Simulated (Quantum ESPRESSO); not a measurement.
The system is RuN.

```
Ru N
1.0
     0.00000    2.28214    2.28214
     2.28214    0.00000    2.28214
     2.28214    2.28214    0.00000
Ru N
1 1
Cartesian
  0.0000 0.0000 0.0000
  1.1411 1.1411 1.1411
```

The cell comes from a database or a generator and needn't be the stable form of this composition.

```yaml
Program: Quantum ESPRESSO 7.5
Task: single point
Functional: PBE
Potentials_or_basis: SSSP 1.3 efficiency PBE
Cutoff: 816 eV
Density_cutoff: 6531 eV
k_mesh: 10 × 10 × 10
Occupations: fermi-dirac, width 0.05 eV
Spin: no spin polarisation
```

On this cell: pressure -3.4 GPa; largest force zero by symmetry; band gap on the k mesh none (metal or under the smearing width).

The same run follows on a disturbed copy (atoms moved at random, drawn with an rms of 0.05 Å):

```
CELL_PARAMETERS angstrom
0.00000 2.28214 2.28214
2.28214 0.00000 2.28214
2.28214 2.28214 0.00000
ATOMIC_POSITIONS crystal
Ru 0.98410 0.00431 0.01264
N 0.24401 0.26279 0.24652
```

Q: What changes?

A: The energy (extrapolated to zero smearing) moves by +6.2 meV/atom; pressure -3.1 GPa; largest force 0.537 eV/Å; band gap on the k mesh none (metal or under the smearing width).

Forces on the atoms (eV/Å):
```
Ru  -0.183 -0.140  0.485
N    0.183  0.140 -0.485
```

Stress tensor (GPa, compression positive):
```
-3.06 -3.03  0.85
-3.03 -3.03  1.13
 0.85  1.13 -3.31
```

Run times: of two timed runs behind this (PBE single point; inputs of 2 atoms), the shorter took 14 s of wall time and the longer 2 min, on one thread of Arm Neoverse V1. Launch command: `OMP_NUM_THREADS=1 pw.x -in pw.in > pw.out`. The hosts were shared with other jobs, which can slow a run.
